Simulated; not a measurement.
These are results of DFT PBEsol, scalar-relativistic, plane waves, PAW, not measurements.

Cutoff 420 eV; k points 15×15×15 on the computed 4-atom cell (Γ-centred); Gaussian smearing, width 0.10 eV; no spin polarisation.

```xyz
4
Lattice="1.6292 0.9406 5.4262 -1.6292 0.9406 5.4262 0.0000 -1.8812 5.4262" Properties=species:S:1:pos:R:3 pbc="T T T"
Hf    0.0000    0.0000   -0.0976
W     0.0000    0.0000    8.0532
C     0.0000    0.0000    3.9139
C     0.0000    0.0000   12.5485
```

(1) Is this geometry at equilibrium? Which atom feels the largest force?

(2) Give all forces and the stress.

Spin–orbit coupling is left out, which can shift energies with elements as heavy as these.

## Answers

(1) It isn't. Atom 4 (C) feels (0.00, 0.00, -3.49) eV/Å, 3.489 eV/Å in size.

(2)
```
atom Fx Fy Fz
 Hf1  0.000  0.000   0.780
  W2  0.000  0.000   1.654
  C3  0.000  0.000   1.055
  C4  0.000  0.000  -3.489
```
Stress (GPa, compression positive):
```
-19.96   0.00   0.00
  0.00 -19.96   0.00
  0.00   0.00 -26.02
```

The PBEsol single point behind this (4 atoms in its input) took 42 s on one thread (processor not recorded). The program was a development build.
